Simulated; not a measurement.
**Deforming LaAg**

```xyz
2
Lattice="3.7600 0.0000 0.0000 0.0000 3.7600 0.0000 0.0000 0.0000 3.7600" Properties=species:S:1:pos:R:3 pbc="T T T"
La    1.8800    1.8800    1.8800
Ag    0.0000    0.0000    0.0000
```

Atoms are numbered in the order listed.

The cell is COD entry 9008798, as deposited and not checked against the literature; nothing was relaxed.

Spin–orbit coupling is left out, though it moves levels of the heavy atoms by tenths of an eV or more.

All numbers below come from DFT, PBE, all-electron PAW with datasets made for the crystal, scalar-relativistic.

Settings: a Γ-centred 9×9×9 k mesh, Fermi–Dirac smearing of 0.08 eV, cutoff 260 eV (chosen by the program for this cell), no spin polarisation.

The unchanged cell is at 3.26 GPa.

In a metal, stresses and small energies carry noise from the k mesh.

x, y and z are the Cartesian axes of the cell as listed; fractional coordinates follow a strain, and an engineering shear is twice the off-diagonal strain component.

Problem. With this change (z strained by +1 % at fixed volume), what becomes of the energy and stress?

Solution. Energy change under 1 meV/atom; stress change (xx, yy, zz, yz, xz, xy) 0.09, 0.09, -0.21, 0.00, 0.00, 0.00 GPa, compression positive.

Problem. With this change (z strained by -1 % at fixed volume), what becomes of the energy and stress?

Solution. Energy change under 1 meV/atom; stress change (xx, yy, zz, yz, xz, xy) -0.11, -0.11, 0.18, 0.00, 0.00, 0.00 GPa, compression positive.

Problem. With this change (atom 2 (Ag) moved by (0.0500, 0.0000, 0.0000) Å), what becomes of the energy and stress and forces?

Solution. Energy change +2 meV/atom; stress change (xx, yy, zz, yz, xz, xy) 0.01, 0.04, 0.04, 0.00, 0.00, 0.00 GPa, compression positive; change of the force on Ag2 (-0.129, 0.000, 0.000) eV/Å.

Problem. What force constant does this one finite step give for Ag2 along its displacement (all its periodic images move with it)?

Solution. k = −ΔF·u/|u|² = 2.59 eV/Å², so the force pulls the atom back.

Cost: 4 timed runs behind this (inputs of 2 atoms) needed 10 to 18 s of wall time each, on one thread (processor not recorded). The program was a development build.
